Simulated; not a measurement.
Calculated quadrupolar parameters for La3Si2S8I

The cell is a measured structure from the Crystallography Open Database (COD), taken as it stands.

```
La Si S I
1.0
     8.05500   -3.95875    0.00000
     8.05500    3.95875    0.00000
    -1.50996    0.00000   10.82621
La Si S I
6 4 16 2
Direct
  0.07695 0.31600 0.67991
  0.68400 0.92305 0.82009
  0.92305 0.68400 0.32009
  0.31600 0.07695 0.17991
  0.40529 0.59471 0.75000
  0.59471 0.40529 0.25000
  0.69712 0.62226 0.02948
  0.37774 0.30288 0.47052
  0.30288 0.37774 0.97052
  0.62226 0.69712 0.52948
  0.88817 0.40181 0.14650
  0.59819 0.11183 0.35350
  0.11183 0.59819 0.85350
  0.40181 0.88817 0.64650
  0.71160 0.84952 0.08540
  0.15048 0.28840 0.41460
  0.28840 0.15048 0.91460
  0.84952 0.71160 0.58540
  0.41632 0.72052 0.04226
  0.27948 0.58368 0.45774
  0.58368 0.27948 0.95774
  0.72052 0.41632 0.54226
  0.75171 0.54907 0.84095
  0.45093 0.24829 0.65905
  0.24829 0.45093 0.15905
  0.54907 0.75171 0.34095
  0.01574 0.98426 0.25000
  0.98426 0.01574 0.75000
```

Sites (sets of like atoms) are named by element and the number of their first atom in this list.

Computed with an electronic-structure code: DFT, PBE, plane waves and PAW, scalar-relativistic, 420 eV cutoff, Γ-centred 4×4×3 k-points, Fermi–Dirac smearing 0.02 eV.

C_Q = eQV_zz/h, which is 24.18 MHz for Q = 1 b and V_zz = 10²¹ V/m²; η = (V_xx − V_yy)/V_zz. Directions are in the Cartesian axes of the cell vectors above, for the atom listed; none is given where the gradient is under 0.02 or η is above 0.95.

Question: Which values are expected at the nuclei?

Answer: 

```tsv
site	first atom	first shell	V_zz (10²¹ V/m²)	η	direction of V_zz (x, y, z)
La1	1	8 S at 2.95–3.12 Å, 1 I at 3.46 Å	-7.00	0.92	0.28 -0.65 0.71
La5	5	8 S at 2.93–3.30 Å, 1 I at 3.33 Å	-10.76	0.27	0.99 0.00 -0.14
Si	7	4 S at 2.10–2.13 Å	-0.82	0.40	-0.43 0.86 -0.27
S11	11	1 Si at 2.10 Å; also 3 La at 2.97–3.12 Å	9.34	0.18	0.15 0.76 -0.63
S15	15	1 Si at 2.13 Å; also 3 La at 2.95–3.06 Å	7.67	0.38	0.86 0.40 0.30
S19	19	1 Si at 2.12 Å; also 3 La at 2.99–3.30 Å	8.83	0.27	-0.66 0.75 0.02
S23	23	1 Si at 2.11 Å; also 3 La at 2.93–3.06 Å	8.71	0.17	-0.07 0.21 0.98
I	27	3 La at 3.33–3.46 Å	-21.3	0.46	0.18 0.00 0.98
```

At S11, S15, S19 and S23 V_zz points along its bond to Si (within 5°) in each case. At I V_zz stands upright on the plane through its three neighbours (within 3°).

The largest force is 0.3 eV/Å, so the atoms aren't at the calculated equilibrium and relaxing them would move these values. Without spin–orbit coupling the gradients at and beside I can be off by some per cent, at some sites by more.

Hardware: 1 thread of Intel Xeon Platinum 8488C (Sapphire Rapids) (x86_64; 4 cores open to the job, memory cap 3.0 GiB, no GPU), a shared host with a load of 0.4 a core. Wall time 2.1 min, CPU time 2.1 min, peak memory 1.8 GiB.
